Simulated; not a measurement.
YRh, DFT, PBEsol, PAW with the program's default frozen-core files, scalar-relativistic, run on 1 thread of Arm Neoverse V2 on a shared host.

The cell is COD entry 2310893, as deposited and not checked against the literature; nothing was relaxed. The listed cell was then made from it by scaling, straining or moving an atom.

Command: `dft run input.yaml --threads 1 --pin off --max-ram 3072MiB --backend cpu --events-out ev --progress --plain --runs-dir out`

```yaml
crystal:
  lattice:
    - [3.3841335392, 0.0, 0.0]
    - [0.0, 3.3841335392, 0.0]
    - [0.0, 0.0, 3.3841335392]
  atoms:
    - { symbol: "Y", position: [0.5, 0.5, 0.5] }
    - { symbol: Rh, position: [0.0, 0.0, 0.0] }
kpoints:
  mp_grid: { grid: [11, 11, 11] }
scf:
  occupations: { method: fermi_dirac, width: 0.05 }
hamiltonian:
  xc: pbesol
  pseudopotentials: { kind: paw }
output:
  forces: true
  stress: true
  eigenvalues: true
  efg: { contact_densities: true }
```

Question: How large is the problem that the program sets up?

Answer: 56 irreducible k-points, 739 plane waves at Γ, 18 bands.

Question: Estimate the wall time and the peak memory.

Answer: 3.3 s of wall time for 6 SCF iterations, with a peak of 0.37 GiB. Times on shared machines scatter by tens of per cent.

Question: And the same cell and mesh by all-electron PAW (datasets made for this crystal), asked for forces, stress, eigenvalues, efg, on the same hardware?

Answer: 7.5 s, peak memory 0.44 GiB.
